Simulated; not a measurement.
# CaBi6P4O20: gradients and densities at the nuclei, part 3 of 3

Wanted: quadrupolar parameters for every site of CaBi6P4O20, with a sense of how robust they are. The cell is a computed entry of the Materials Project. Planned: a single point, then r2SCAN, then a check of ecutwfc with kind.

DFT, PBE, plane-wave PAW, default files, scalar-relativistic, as far as a step names no other. The steps go on from the part before.

## 4. Trying other settings (basis.ecutwfc = 200 eV, scf.eigensolver.kind = davidson)

input.yaml reads:

```yaml
crystal:
  lattice:
    - [6.988591, 0.0, 0.0]
    - [-2.945941, 7.11781, 0.0]
    - [-0.57136, -3.198684, 8.734176]
  atoms:
    - { symbol: Ca, position: [0.0, 0.5, 0.0] }
    - { symbol: Bi, position: [0.809249, 0.803535, 0.322556] }
    - { symbol: Bi, position: [0.336013, 0.63167, 0.513413] }
    - { symbol: Bi, position: [0.433157, 0.290429, 0.08468] }
    - { symbol: Bi, position: [0.566843, 0.709571, 0.91532] }
    - { symbol: Bi, position: [0.663987, 0.36833, 0.486587] }
    - { symbol: Bi, position: [0.190751, 0.196465, 0.677444] }
    - { symbol: P, position: [0.34084, 0.889432, 0.251771] }
    - { symbol: P, position: [0.65916, 0.110568, 0.748229] }
    - { symbol: P, position: [0.948651, 0.233743, 0.238921] }
    - { symbol: P, position: [0.051349, 0.766257, 0.761079] }
    - { symbol: O, position: [0.447978, 0.472286, 0.637478] }
    - { symbol: O, position: [0.148741, 0.999087, 0.832498] }
    - { symbol: O, position: [0.34586, 0.812133, 0.079348] }
    - { symbol: O, position: [0.225113, 0.685454, 0.759571] }
    - { symbol: O, position: [0.517321, 0.875305, 0.351957] }
    - { symbol: O, position: [0.890904, 0.671367, 0.854279] }
    - { symbol: O, position: [0.482679, 0.124695, 0.648043] }
    - { symbol: O, position: [0.053662, 0.297557, 0.410175] }
    - { symbol: O, position: [0.635281, 0.891221, 0.69413] }
    - { symbol: O, position: [0.851259, 0.000913, 0.167502] }
    - { symbol: O, position: [0.774887, 0.314546, 0.240429] }
    - { symbol: O, position: [0.946338, 0.702443, 0.589825] }
    - { symbol: O, position: [0.552022, 0.527714, 0.362522] }
    - { symbol: O, position: [0.879401, 0.252161, 0.72994] }
    - { symbol: O, position: [0.317581, 0.408916, 0.904696] }
    - { symbol: O, position: [0.65414, 0.187867, 0.920652] }
    - { symbol: O, position: [0.682419, 0.591084, 0.095304] }
    - { symbol: O, position: [0.109096, 0.328633, 0.145721] }
    - { symbol: O, position: [0.364719, 0.108779, 0.30587] }
    - { symbol: O, position: [0.120599, 0.747839, 0.27006] }
kpoints:
  mp_grid: { grid: [4, 3, 3] }
scf:
  occupations: { method: fermi_dirac, width: 0.02 }
  eigensolver: { kind: davidson }
hamiltonian:
  xc: pbe
  pseudopotentials: { kind: paw }
output:
  forces: true
  stress: true
  populations: true
  efg:
    quadrupole_moments_barn: { Ca: -0.0408, Bi: -0.516, O: -0.02558 }
    contact_densities: true
basis:
  ecutwfc: "200 eV"
```

Launch:

```console
dft run input.yaml --threads 1 --pin off --max-ram 3072MiB --backend cpu --events-out ev --progress --plain --runs-dir out
```

Standard output:

```text
Warning: basis.ecutwfc = 200 eV is below the records' recommended 420 eV, and the density's cutoff is lower with it unless basis.ecutrho_ratio is high enough to keep the records' density cutoff: compare with a run at a higher cutoff
Warning: RAYON_NUM_THREADS=1 ignored (pool sized by the plan → 1); use --threads N
Bi: output.efg is read without spin–orbit coupling, which moves field gradients at and beside such atoms by some per cent and up to a factor of two; PAW files take it under magnetization.noncollinear and magnetization.spin_orbit
Engine: dft, aarch64-unknown-linux-gnu
Pseudopotentials: kind: paw
Pseudopotential: Ca, paw, valence charge 10, recommended cutoff 420 eV (normal), Ca.paw
Pseudopotential: Bi, paw, valence charge 15, recommended cutoff 420 eV (normal), Bi.paw
Pseudopotential: P, paw, valence charge 5, recommended cutoff 420 eV (normal), P.paw
Pseudopotential: O, paw, valence charge 6, recommended cutoff 420 eV (normal), O.paw
Functional definition: PBE
  parameter kappa = 0.804
  parameter beta = 0.06672455060314922
  exchange = pbe_x(kappa = kappa, mu = beta*pi^2/3)
  correlation = pbe_c(beta = beta)
Crystal: 31 atoms, lattice volume = 434.468 Å³
Basis set: ecut = 200 eV, 2779 PW (Γ), exchange–correlation on 72×72×90 points (8 copies of the dense FFT grid, shifted against one another)
Bands: 151, of which v1, the nominal top of the filled ones, is band 120 counted from 1 (119 counted from 0)
Symmetry: 2 space group operations
Space group: P-1 (ITA 2), of the structure as read, at distance tolerance 7.6e-5 Å
k-points: 19 of 36
Non-local potential: Ca, projectors of the file, l = 0: 3, l = 1: 2, l = 2: 2
Non-local potential: Bi, projectors of the file, l = 0: 2, l = 1: 2, l = 2: 2, l = 3: 2
Non-local potential: P, projectors of the file, l = 0: 2, l = 1: 2, l = 2: 2
Non-local potential: O, projectors of the file, l = 0: 2, l = 1: 2, l = 2: 1
PAW form: soft (Blöchl's): semilocal exchange-correlation on the pseudo side does not see the compensation charge
PAW one-centre angular grid: Ca, 110 points (default); XC on 64 Gauss nodes
PAW one-centre angular grid: Bi, 590 points (default); XC on 64 Gauss nodes
PAW one-centre angular grid: P, 110 points (default); XC on 64 Gauss nodes
PAW one-centre angular grid: O, 110 points (default); XC on 64 Gauss nodes
Initial density: superposition of atomic densities (neutral atoms: chi_scale 0, normalization atom), corrected by the library's trained network
Initial wavefunctions: pseudopotential atomic-orbital guess
Functional: x = pbe(κ = 0.804, μ = 0.2195149727645171), c = pbe(β = 0.06672455060314922)
SCF iter   1: F=—  HF=-90403.910258 eV  |F-HF|=—  |Δ(HF+E_count)|=         —  Δρ=1.39e-1  dr2=3.54e1  ethr=1.77e-3  ⟨swp⟩=12.3  Hψ=14661  notcnv=0
preconditioner: auto → Resta (q_TF=auto, 2.471 Å⁻¹)  ε∞=3.5  [insulator: Δε(μ)=2.838 eV  Ē_g=17.550 eV  σ=0.020 eV  W_gap=1.00  n_scr=108 (ndim 8)  ℏωp=27.5 eV  f_vac=0.048  D(μ)=0.00/eV (n_scr^D=0)  ε∞_Penn≈3.5]
SCF iter   2: F=—  HF=-90392.246632 eV  |F-HF|=—  |Δ(HF+E_count)|=    1.17e1  Δρ=4.52e-2  dr2=3.10e0  ethr=1.77e-3  ⟨swp⟩=6.1  Hψ=9970  notcnv=0  defer=1
SCF iter   3: F=—  HF=-90391.826312 eV  |F-HF|=—  |Δ(HF+E_count)|=   4.20e-1  Δρ=2.19e-2  dr2=5.90e-1  ethr=1.29e-3  ⟨swp⟩=3.0  Hψ=5989  notcnv=0
SCF iter   4: F=—  HF=-90391.821802 eV  |F-HF|=—  |Δ(HF+E_count)|=   4.51e-3  Δρ=6.83e-3  dr2=1.67e-1  ethr=2.46e-4  ⟨swp⟩=4.9  Hψ=7629  notcnv=0  defer=9
iter 5 solved again at ethr=1.58e-6 eV; its pass at ethr=6.96e-5 eV (dr2=3.80e-3 eV) is discarded
SCF iter   5: F=—  HF=-90391.789758 eV  |F-HF|=—  |Δ(HF+E_count)|=   3.20e-2  Δρ=1.12e-3  dr2=3.68e-3  ethr=1.58e-6  ⟨swp⟩=3.3  Hψ=12364  notcnv=0  defer=4
SCF iter   6: F=—  HF=-90391.789611 eV  |F-HF|=—  |Δ(HF+E_count)|=   1.47e-4  Δρ=2.61e-4  dr2=3.13e-4  ethr=1.53e-6  ⟨swp⟩=3.6  Hψ=6977  notcnv=0  defer=10
SCF iter   7: F=—  HF=-90391.789582 eV  |F-HF|=—  |Δ(HF+E_count)|=   2.94e-5  Δρ=1.03e-4  dr2=4.77e-5  ethr=1.30e-7  ⟨swp⟩=3.1  Hψ=6344  notcnv=0  defer=2
SCF iter   8: F=—  HF=-90391.791877 eV  |F-HF|=—  |Δ(HF+E_count)|=   2.30e-3  Δρ=5.01e-5  dr2=1.14e-5  ethr=1.99e-8  ⟨swp⟩=3.1  Hψ=6603  notcnv=0  defer=2
SCF iter   9: F=—  HF=-90391.791880 eV  |F-HF|=—  |Δ(HF+E_count)|=   2.65e-6  Δρ=1.92e-5  dr2=1.72e-6  ethr=4.74e-9  ⟨swp⟩=3.0  Hψ=5689  notcnv=0
SCF iter  10: F=—  HF=-90391.791880 eV  |F-HF|=—  |Δ(HF+E_count)|=   4.28e-7  Δρ=1.08e-5  dr2=4.94e-7  ethr=7.17e-10  ⟨swp⟩=3.0  Hψ=6468  notcnv=0
SCF iter  11: F=-90391.791880 eV  HF=-90391.791880 eV  |F-HF|=1.42e-8  |Δ(HF+E_count)|=   3.44e-8  Δρ=1.88e-6  dr2=1.41e-8  ethr=2.06e-10  ⟨swp⟩=3.0  Hψ=6200  notcnv=0
SCF 1 converged in 11 iterations: F = -90391.791880 eV  dr2 = 1.41e-8
  Residual-converged pass: ⟨swp⟩=3.0  Hψ=5301  notcnv=0  max |occ|·‖R‖ = 6.1e-6 eV (tolerance 6.7e-6 eV)  dr2=1.42e-8  dr2_onsite=1.06e-9  max |Δocc| = 0.0e0
SCF converged after 11 iterations
Free energy (F): -90391.791880 eV
Harris-Foulkes:  -90391.791880 eV  (|F-HF|=1.42e-8)
Internal energy: -90391.791880 eV  (E = F + TS)
E sigma→0 (E₀):  -90391.791880 eV
Fermi energy:    9.090256 eV
--- Per-component energies (eV) ---
  E_band       = -988.151982
  E_kinetic    = 6401.313066
  E_local      = -17050.972761  (includes V_loc(G=0)·N_el)
  E_nonlocal   = 3985.298223
  E_hartree    = 5677.762144
  E_xc         = -2927.281698
  E_vxc        = -3365.967800  (∫ρ·V_xc dr)
  E_paw        = -70071.743608  (= ΣΔE_a)
  E_vpaw       = -2313.667153  (= ΣTr[D̂ρ^β])
  E_aug_tail   = 0.314909  (compensation charges beyond the density's cutoff)
  E_ewald      = -16406.482155
  E_smearing   = -0.000000  (= −TS)
  E_closure    = -0.000000  (closes the sum)
  Σ components = -90391.791880   (vs F -90391.791880, Δ=0.00e0)
--- Forces (eV/Å), atoms counted from 1 ---
  atom   1  Ca     0.00000000     0.00000000     0.00000000
  atom   2  Bi    -0.10279015     0.20722304     0.55046535
  atom   3  Bi     0.09919378    -0.07194118     0.00748480
  atom   4  Bi    -0.10353230     0.54542586    -0.19319972
  atom   5  Bi     0.10353230    -0.54542586     0.19319972
  atom   6  Bi    -0.09919378     0.07194118    -0.00748480
  atom   7  Bi     0.10279015    -0.20722304    -0.55046535
  atom   8  P      0.10869984     0.07874809    -0.09004473
  atom   9  P     -0.10869984    -0.07874809     0.09004473
  atom  10  P      0.07274398     0.08091308    -0.22440671
  atom  11  P     -0.07274398    -0.08091308     0.22440671
  atom  12  O      0.43589004    -0.46135839     0.02519316
  atom  13  O     -0.00528834     0.63739216    -0.03860405
  atom  14  O      0.28286073    -0.03939995    -0.29297105
  atom  15  O      0.11741303    -0.40239972    -0.36716437
  atom  16  O      0.52182002    -0.15591870     0.35098697
  atom  17  O     -0.31712198    -0.20779646     0.15601885
  atom  18  O     -0.52182002     0.15591870    -0.35098697
  atom  19  O      0.09993703     0.22896142     0.54500309
  atom  20  O      0.11072213    -0.33759000    -0.59364285
  atom  21  O      0.00528834    -0.63739216     0.03860405
  atom  22  O     -0.11741303     0.40239972     0.36716437
  atom  23  O     -0.09993703    -0.22896142    -0.54500309
  atom  24  O     -0.43589004     0.46135839    -0.02519316
  atom  25  O      0.35946606     0.30169813    -0.19149545
  atom  26  O      0.36685351     0.37306944     0.93408941
  atom  27  O     -0.28286073     0.03939995     0.29297105
  atom  28  O     -0.36685351    -0.37306944    -0.93408941
  atom  29  O      0.31712198     0.20779646    -0.15601885
  atom  30  O     -0.11072213     0.33759000     0.59364285
  atom  31  O     -0.35946606    -0.30169813     0.19149545
  max |Σ_I F_I| component: 2.22e-16 eV/Å
--- Stress (GPa, compression-positive) ---
       -2.987288      -0.369846       0.593707
       -0.369835      -1.143040       0.799380
        0.593717       0.799368      -0.132424
  P = ⅓ Tr σ = -1.4209 GPa (-14.209 kbar)
--- PAW observables at the nuclei: V_zz in 10²¹ V/m², potentials from the cell's mean, atoms counted from 1 ---
  atom   1  Ca V_zz =    +1.850689   η = 0.9402   by run symmetry: allowed   C_q = -1.8258 MHz
            electrostatic potential = -2214.003480 V   contact ρ = 41252.808118 e/Å³
  atom   2  Bi V_zz =   -52.899664   η = 0.4223   by run symmetry: allowed   C_q = +660.0198 MHz
            electrostatic potential = -17822.254053 V   contact ρ = 17906833.356543 e/Å³
  atom   3  Bi V_zz =   -35.216134   η = 0.4083   by run symmetry: allowed   C_q = +439.3855 MHz
            electrostatic potential = -17822.394939 V   contact ρ = 17906940.607058 e/Å³
  atom   4  Bi V_zz =   -27.991729   η = 0.3519   by run symmetry: allowed   C_q = +349.2479 MHz
            electrostatic potential = -17822.134624 V   contact ρ = 17907031.632733 e/Å³
  atom   5  Bi V_zz =   -27.991729   η = 0.3519   by run symmetry: allowed   C_q = +349.2479 MHz
            electrostatic potential = -17822.134624 V   contact ρ = 17907031.632733 e/Å³
  atom   6  Bi V_zz =   -35.216134   η = 0.4083   by run symmetry: allowed   C_q = +439.3855 MHz
            electrostatic potential = -17822.394939 V   contact ρ = 17906940.607058 e/Å³
  atom   7  Bi V_zz =   -52.899664   η = 0.4223   by run symmetry: allowed   C_q = +660.0198 MHz
            electrostatic potential = -17822.254053 V   contact ρ = 17906833.356543 e/Å³
  atom   8  P  V_zz =    -0.963248   η = 0.4138   by run symmetry: allowed
            electrostatic potential = -1493.164575 V   contact ρ = 16008.033675 e/Å³
  atom   9  P  V_zz =    -0.963248   η = 0.4138   by run symmetry: allowed
            electrostatic potential = -1493.164575 V   contact ρ = 16008.033675 e/Å³
  atom  10  P  V_zz =    +0.533937   η = 0.5931   by run symmetry: allowed
            electrostatic potential = -1493.211579 V   contact ρ = 16008.064045 e/Å³
  atom  11  P  V_zz =    +0.533937   η = 0.5931   by run symmetry: allowed
            electrostatic potential = -1493.211579 V   contact ρ = 16008.064045 e/Å³
  atom  12  O  V_zz =    -1.492356   η = 0.7312   by run symmetry: allowed   C_q = +0.9231 MHz
            electrostatic potential = -617.275049 V   contact ρ = 2162.368844 e/Å³
  atom  13  O  V_zz =    +7.121058   η = 0.5891   by run symmetry: allowed   C_q = -4.4045 MHz
            electrostatic potential = -616.995255 V   contact ρ = 2160.501068 e/Å³
  atom  14  O  V_zz =    +7.033034   η = 0.1178   by run symmetry: allowed   C_q = -4.3501 MHz
            electrostatic potential = -617.107004 V   contact ρ = 2160.220465 e/Å³
  atom  15  O  V_zz =    +6.958737   η = 0.4010   by run symmetry: allowed   C_q = -4.3041 MHz
            electrostatic potential = -617.145890 V   contact ρ = 2160.541600 e/Å³
  atom  16  O  V_zz =    +7.470148   η = 0.2301   by run symmetry: allowed   C_q = -4.6204 MHz
            electrostatic potential = -616.946879 V   contact ρ = 2160.213146 e/Å³
  atom  17  O  V_zz =    +7.269893   η = 0.2643   by run symmetry: allowed   C_q = -4.4966 MHz
            electrostatic potential = -617.089132 V   contact ρ = 2160.084499 e/Å³
  atom  18  O  V_zz =    +7.470148   η = 0.2301   by run symmetry: allowed   C_q = -4.6204 MHz
            electrostatic potential = -616.946879 V   contact ρ = 2160.213146 e/Å³
  atom  19  O  V_zz =    +6.580741   η = 0.5344   by run symmetry: allowed   C_q = -4.0703 MHz
            electrostatic potential = -617.019528 V   contact ρ = 2160.832460 e/Å³
  atom  20  O  V_zz =    +6.750152   η = 0.3531   by run symmetry: allowed   C_q = -4.1751 MHz
            electrostatic potential = -617.010806 V   contact ρ = 2160.736467 e/Å³
  atom  21  O  V_zz =    +7.121058   η = 0.5891   by run symmetry: allowed   C_q = -4.4045 MHz
            electrostatic potential = -616.995255 V   contact ρ = 2160.501068 e/Å³
  atom  22  O  V_zz =    +6.958737   η = 0.4010   by run symmetry: allowed   C_q = -4.3041 MHz
            electrostatic potential = -617.145890 V   contact ρ = 2160.541600 e/Å³
  atom  23  O  V_zz =    +6.580741   η = 0.5344   by run symmetry: allowed   C_q = -4.0703 MHz
            electrostatic potential = -617.019528 V   contact ρ = 2160.832460 e/Å³
  atom  24  O  V_zz =    -1.492356   η = 0.7312   by run symmetry: allowed   C_q = +0.9231 MHz
            electrostatic potential = -617.275049 V   contact ρ = 2162.368844 e/Å³
  atom  25  O  V_zz =    +6.991818   η = 0.1062   by run symmetry: allowed   C_q = -4.3246 MHz
            electrostatic potential = -617.045712 V   contact ρ = 2160.382820 e/Å³
  atom  26  O  V_zz =    -3.852933   η = 0.7760   by run symmetry: allowed   C_q = +2.3831 MHz
            electrostatic potential = -617.144952 V   contact ρ = 2162.157808 e/Å³
  atom  27  O  V_zz =    +7.033034   η = 0.1178   by run symmetry: allowed   C_q = -4.3501 MHz
            electrostatic potential = -617.107004 V   contact ρ = 2160.220465 e/Å³
  atom  28  O  V_zz =    -3.852933   η = 0.7760   by run symmetry: allowed   C_q = +2.3831 MHz
            electrostatic potential = -617.144952 V   contact ρ = 2162.157808 e/Å³
  atom  29  O  V_zz =    +7.269893   η = 0.2643   by run symmetry: allowed   C_q = -4.4966 MHz
            electrostatic potential = -617.089132 V   contact ρ = 2160.084499 e/Å³
  atom  30  O  V_zz =    +6.750152   η = 0.3531   by run symmetry: allowed   C_q = -4.1751 MHz
            electrostatic potential = -617.010806 V   contact ρ = 2160.736467 e/Å³
  atom  31  O  V_zz =    +6.991818   η = 0.1062   by run symmetry: allowed   C_q = -4.3246 MHz
            electrostatic potential = -617.045712 V   contact ρ = 2160.382820 e/Å³
--- Band table (eV; the first three rows and the last of 19) ---
[... 4 lines left out ...]
--- Löwdin populations: 31 sites ---
  site symbol       q [e]
     0     Ca      8.2780
     1     Bi     13.4276
     2     Bi     13.4137
     3     Bi     13.3488
     4     Bi     13.3488
     5     Bi     13.4137
     6     Bi     13.4276
     7      P      2.8293
     8      P      2.8293
     9      P      2.8266
    10      P      2.8266
    11      O      6.8423
    12      O      6.8648
    13      O      6.9298
    14      O      6.8913
    15      O      6.8855
    16      O      6.9343
    17      O      6.8855
    18      O      6.8909
    19      O      6.8670
    20      O      6.8648
    21      O      6.8913
    22      O      6.8909
    23      O      6.8423
    24      O      6.9301
    25      O      6.8611
    26      O      6.9298
    27      O      6.8611
    28      O      6.9343
    29      O      6.8670
    30      O      6.9301
  spilling = 0.009315 (of n_electrons = 240.000000)
```

Wall time 1.7 min (1 thread of Arm Neoverse V2, shared host); peak memory 0.68 GiB.

State: gap on the mesh 3.57 eV, largest force 1.071 eV/Å, pressure -1.4 GPa.

Against step 2 (V_zz in 10²¹ V/m²; 12 of 16 rows, with the four largest changes of size):

| site | atoms | V_zz, PBE | V_zz, new settings | η, PBE | η, new settings |
| --- | --- | --- | --- | --- | --- |
| Ca | 1 | 2.15 | 1.85 | 0.71 | 0.94 |
| Bi2 | 2, 7 | -53.1 | -52.9 | 0.41 | 0.42 |
| Bi3 | 3, 6 | -34.9 | -35.2 | 0.37 | 0.41 |
| Bi4 | 4, 5 | -27.8 | -28.0 | 0.34 | 0.35 |
| P8 | 8, 9 | -0.94 | -0.96 | 0.30 | 0.41 |
| P10 | 10, 11 | 0.57 | 0.53 | 0.72 | 0.59 |
| O12 | 12, 24 | -2.46 | -1.49 | 0.71 | 0.73 |
| O13 | 13, 21 | 8.87 | 7.12 | 0.68 | 0.59 |
| O14 | 14, 27 | 8.71 | 7.03 | 0.13 | 0.12 |
| O16 | 16, 18 | 9.33 | 7.47 | 0.28 | 0.23 |
| O20 | 20, 30 | 8.44 | 6.75 | 0.40 | 0.35 |
| O26 | 26, 28 | -5.81 | -3.85 | 0.73 | 0.78 |

The sizes of the gradients above 0.15 moved by 19 % in the median, 39 % at the site that moves most (small gradients counted from 0.15; O12, -2.46 to -1.49). The free energy moved by +6004.7 meV/atom. These settings are under the usual standard, and the error shows.

## 5. Simulated spectra, from step 2

²⁰⁹Bi (I = 9/2, Q = -516.0 mb) in zero field: pure quadrupole lines, for atoms at rest. Strengths are squared matrix elements for a powder, against the strongest line of the same site.

| site | count | line (MHz) | strength |
| --- | --- | --- | --- |
| Bi2 | 2 | 51.0 | 1.00 |
| Bi2 | 2 | 53.7 | 0.58 |
| Bi2 | 2 | 80.0 | 0.80 |
| Bi2 | 2 | 105 | 0.06 |
| Bi2 | 2 | 109 | 0.45 |
| Bi3 | 2 | 33.2 | 0.61 |
| Bi3 | 2 | 33.6 | 1.00 |
| Bi3 | 2 | 53.0 | 0.80 |
| Bi3 | 2 | 66.8 | 0.06 |
| Bi3 | 2 | 71.8 | 0.45 |
| Bi4 | 2 | 24.7 | 0.64 |
| Bi4 | 2 | 26.9 | 1.00 |
| Bi4 | 2 | 42.4 | 0.80 |
| Bi4 | 2 | 51.6 | 0.06 |
| Bi4 | 2 | 57.3 | 0.45 |

## 6. Results

The summary covers parts 1 to 3.

| quantity | value |
| --- | --- |
| state (step 2) | gap on the mesh 3.57 eV, largest force 0.184 eV/Å, pressure 0.5 GPa |
| V_zz by site, step 2 (10²¹ V/m²) | Bi2 -53.1, O16 9.33, Ca 2.15, P8 -0.94 (the largest of each element) |
| largest C_Q in size, step 2 | 662 MHz, ²⁰⁹Bi at Bi2 |
| step 3 (functional r2SCAN) against step 2 | 2.5 % in the median, 9 % at the site that moves most (small gradients counted from 0.15; Bi3, -34.9 to -38.0) |
| step 4 (basis.ecutwfc = 200 eV, scf.eigensolver.kind = davidson) against step 2 | 19 % in the median, 39 % at the site that moves most (small gradients counted from 0.15; O12, -2.46 to -1.49); coarse settings |

The largest gradient sits at Bi2 (5 O at 2.14–2.42 Å). The atoms are not relaxed at this level (largest force 0.18 eV/Å). Going from PBE to r2SCAN moves the gradients by up to 9 % at the worst site (2.5 % in the median). The ²⁰⁹Bi zero-field lines reach up to 109 MHz, for nuclei at rest; thermal motion mostly lowers such lines a little. Spin–orbit coupling is left out, which by the program's warning shifts gradients at and beside heavy atoms such as Bi by some per cent, and by up to a factor of two. The gap, too, lacks spin–orbit coupling.

The gaps are Kohn-Sham values of a semilocal functional, not quasiparticle or optical gaps. Such gaps usually fall short of the measured ones; spin-orbit coupling, left out here, narrows gaps with Bi, so the two errors partly cancel.
